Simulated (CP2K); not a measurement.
Write the native input for CP2K 2026.2 that does the following.

```
Task                     : relaxation of cell and atoms
Functional               : LDA
Potentials or basis      : POTENTIAL_UZH W GTH-PBE-q14; TZVP-MOLOPT-PBE-GTH basis
Density cutoff           : 9184 eV
k mesh                   : 9 × 9 × 9
Occupations              : fermi-dirac, width 0.05 eV
Spin                     : no spin polarisation
SCF solver               : diagonalisation with k points
Quickstep method         : GPW
EPS_DEFAULT              : 1.0E-9
EPS_SCF                  : 1.0E-6
MAX_SCF                  : 100
SCF_GUESS                : ATOMIC
Mesh centred on Gamma    : yes
CHOLESKY                 : OFF
EPS_EIGVAL               : 1.0E-7
MIXING METHOD            : BROYDEN_MIXING
MIXING ALPHA             : 0.4
NBUFFER                  : 8
NGRIDS                   : 4
EXTRAPOLATION            : USE_PREV_P
Basis sets               : W TZVP-MOLOPT-PBE-GTH-q14
Potentials               : W GTH-PBE-q14 of POTENTIAL_UZH
ADDED_MOS                : [11]
Optimiser                : BFGS
Most steps               : 40
KEEP_SPACE_GROUP         : yes
Force threshold (eV/A)   : 0.02 eV/Å
PRESSURE_TOLERANCE (bar) : 200 bar
Target pressure (GPa)    : 0 GPa
REL_CUTOFF (Ry)          : 60 Ry
MIXING BETA (1/bohr)     : 1.5 1/bohr
CUTOFF of the grids      : 675 Ry
```

The system is W.

```
W
1.0
     2.74070    0.00000    0.00000
    -0.91357    2.58396    0.00000
    -0.91357   -1.29198    2.23777
W
1
Cartesian
  0.0000 0.0000 0.0000
```

These files were run (other wordings do the same):

w_vcrelax.inp

```
&GLOBAL
  PROJECT w_vcrelax
  RUN_TYPE CELL_OPT
  PRINT_LEVEL LOW
&END GLOBAL
&FORCE_EVAL
  METHOD QS
  STRESS_TENSOR ANALYTICAL
  &DFT
    BASIS_SET_FILE_NAME BASIS_MOLOPT_UZH
    POTENTIAL_FILE_NAME POTENTIAL_UZH
    &MGRID
      CUTOFF 675
      REL_CUTOFF 60
      NGRIDS 4
    &END MGRID
    &QS
      METHOD GPW
      EPS_DEFAULT 1.0E-9
      EXTRAPOLATION USE_PREV_P
    &END QS
    &KPOINTS
      SCHEME MONKHORST-PACK 9 9 9
      GAMMA_CENTERED T
    &END KPOINTS
    &SCF
      SCF_GUESS ATOMIC
      EPS_SCF 1.0E-6
      MAX_SCF 100
      ADDED_MOS 11
      CHOLESKY OFF
      EPS_EIGVAL 1.0E-7
      &DIAGONALIZATION ON
        ALGORITHM STANDARD
      &END DIAGONALIZATION
      &MIXING ON
        METHOD BROYDEN_MIXING
        ALPHA 0.4
        BETA 1.5
        NBUFFER 8
      &END MIXING
      &SMEAR ON
        METHOD FERMI_DIRAC
        ELECTRONIC_TEMPERATURE 580.23
      &END SMEAR
    &END SCF
    &XC
      &XC_FUNCTIONAL
        &LDA_X
        &END LDA_X
        &LDA_C_PW
        &END LDA_C_PW
      &END XC_FUNCTIONAL
    &END XC
    &PRINT
      &KPOINTS ON
      &END KPOINTS
      &MULLIKEN ON
        &EACH
          CELL_OPT 0
        &END EACH
        ADD_LAST NUMERIC
      &END MULLIKEN
      &MO ON
        ENERGIES T
        OCCUPATION_NUMBERS T
        &EACH
          QS_SCF 0
          CELL_OPT 0
        &END EACH
        ADD_LAST NUMERIC
      &END MO
    &END PRINT
  &END DFT
  &SUBSYS
    &CELL
      A 2.7407019351 0.0000000000 0.0000000000
      B -0.9135673117 2.5839585647 0.0000000000
      C -0.9135673117 -1.2919792823 2.2377737594
      PERIODIC XYZ
    &END CELL
    &COORD
      SCALED
      W   0.0000000000 0.0000000000 0.0000000000
    &END COORD
    &KIND W
      BASIS_SET TZVP-MOLOPT-PBE-GTH-q14
      POTENTIAL GTH-PBE-q14
    &END KIND
    &PRINT
      &ATOMIC_COORDINATES ON
      &END ATOMIC_COORDINATES
      &CELL ON
      &END CELL
    &END PRINT
  &END SUBSYS
  &PRINT
    &FORCES ON
    &END FORCES
    &STRESS_TENSOR ON
    &END STRESS_TENSOR
  &END PRINT
&END FORCE_EVAL
&MOTION
  &CELL_OPT
    OPTIMIZER BFGS
    MAX_ITER 40
    MAX_FORCE [eV*angstrom^-1] 0.02
    RMS_FORCE [eV*angstrom^-1] 0.02
    MAX_DR 1.0E-2
    RMS_DR 1.0E-2
    EXTERNAL_PRESSURE [bar] 0.0
    PRESSURE_TOLERANCE [bar] 200
    KEEP_SPACE_GROUP T
  &END CELL_OPT
  &PRINT
    &TRAJECTORY ON
    &END TRAJECTORY
    &CELL ON
    &END CELL
    &FORCES ON
    &END FORCES
    &STRESS ON
    &END STRESS
    &RESTART OFF
    &END RESTART
    &RESTART_HISTORY OFF
    &END RESTART_HISTORY
  &END PRINT
&END MOTION
```

Potentials or basis: POTENTIAL_UZH W GTH-PBE-q14; TZVP-MOLOPT-PBE-GTH basis.

The run is started by

```sh
$ OMP_NUM_THREADS=1 cp2k.psmp -i w_vcrelax.inp -o w_vcrelax.out
```

It gave:

```yaml
Relaxed_volume: 15.49 Å³/atom
Relaxed_cell: a = 2.724 Å, b = 2.724 Å, c = 2.724 Å, α = 109.53°, β = 109.60°, γ = 109.60°
Space_group_after_relaxing_to_0.05_Å: Im-3m (No. 229)
Energy_gained_by_relaxing: 8.1 meV/atom
Ionic_steps: 5
Pressure_after_relaxing: 0.0 GPa
Band_gap_on_the_k_mesh: none (metal or under the smearing width)
```

Caveat: the potentials were made for another functional, which shifts forces and pressure; the basis of atomic orbitals isn't converged, which shifts pressures, moduli and gaps; the run breaks the cell's symmetry a little.

Run time: 4.3 min on 1 thread of Arm Neoverse V1, on a shared host, peak memory 0.35 GiB.
